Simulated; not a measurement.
## Electric field gradients in Ag₃SI

```
Ag S I
1.0
     4.89000    0.00000    0.00000
     0.00000    4.89000    0.00000
     0.00000    0.00000    4.89000
Ag S I
3 1 1
Cartesian
  2.4450 2.4450 0.0000
  0.0000 2.4450 2.4450
  2.4450 0.0000 2.4450
  2.4450 2.4450 2.4450
  0.0000 0.0000 0.0000
```

Atom numbers follow the list: Ag1, Ag2, Ag3, S4, I5.

The cell is COD entry 1510010, as deposited and not checked against the literature; nothing was relaxed.

All numbers are computed: DFT, PBE, all-electron PAW with datasets made for the crystal, scalar-relativistic; DFT, PBE, PAW with the program's default frozen-core files, scalar-relativistic.

For the crystal-made all-electron datasets (AE datasets): a Γ-centred 5×5×5 k mesh, Fermi–Dirac smearing of 0.03 eV, cutoff 260 eV (chosen by the program for this cell), no spin polarisation. PAW takes a cutoff of 420 eV at this cell. The runs share mesh, smearing and spin set-up.

Spin–orbit coupling is left out, which moves gradients at and beside heavy atoms by some per cent and at worst by a factor of two.

Vzz is the principal value of largest size of the traceless field-gradient tensor, in 10²¹ V/m², and η = (Vxx − Vyy)/Vzz with |Vzz| ≥ |Vyy| ≥ |Vxx|.

```
site  site symmetry  Vzz (η), AE datasets       Vzz (η), PAW
 Ag1         4/mm.m     -11.76 (η = 0.00)  -11.83 (η = 0.00)
  S4           m-3m       0 (under 0.004)    0 (under 0.004)
  I5           m-3m       0 (under 0.004)    0 (under 0.004)
```

Time and hardware: of two timed runs behind this (inputs of 5 atoms), the shorter took 18 s of wall time and the longer 20 s, on 2 threads (processor not recorded). The program was a development build.
